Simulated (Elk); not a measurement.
## Pb: equation of state with PBEsol

The system is Pb.

```
Pb
1.0
     0.00000    2.47502    2.47502
     2.47502    0.00000    2.47502
     2.47502    2.47502    0.00000
Pb
1
Direct
  0.00000 0.00000 0.00000
```

```json
{
  "Program": "Elk 11.2.3 (patched build)",
  "Task": "equation of state",
  "Functional": "PBEsol",
  "Potentials or basis": "APW+lo converged",
  "rgkmax": "10",
  "k mesh": "9 × 9 × 9",
  "Occupations": "fermi-dirac, width 0.05 eV",
  "Spin": "no spin polarisation"
}
```

```yaml
Equilibrium_volume: 29.96 Å³/atom
Bulk_modulus: 49 GPa
Pressure_derivative_of_the_bulk_modulus: 5.6
```

Energy against volume, from the lowest point:
| volume (Å³/atom) | energy (meV/atom) |
| --- | --- |
| 28.503 | 11.82 |
| 29.110 | 3.66 |
| 29.716 | 0.00 |
| 30.323 | 0.39 |
| 30.929 | 4.18 |
| 31.535 | 10.99 |
| 32.142 | 20.52 |

All runs of the series together: 53 s on 2 threads of AMD EPYC 9R45 96-Core Processor (Zen 5) (shared host).

The cell as given is a measured one (30.32 Å³/atom); PBEsol puts the equilibrium volume -1.2 % from it, thermal expansion not counted.

The run has no spin-orbit coupling, so splittings on Pb are missing.
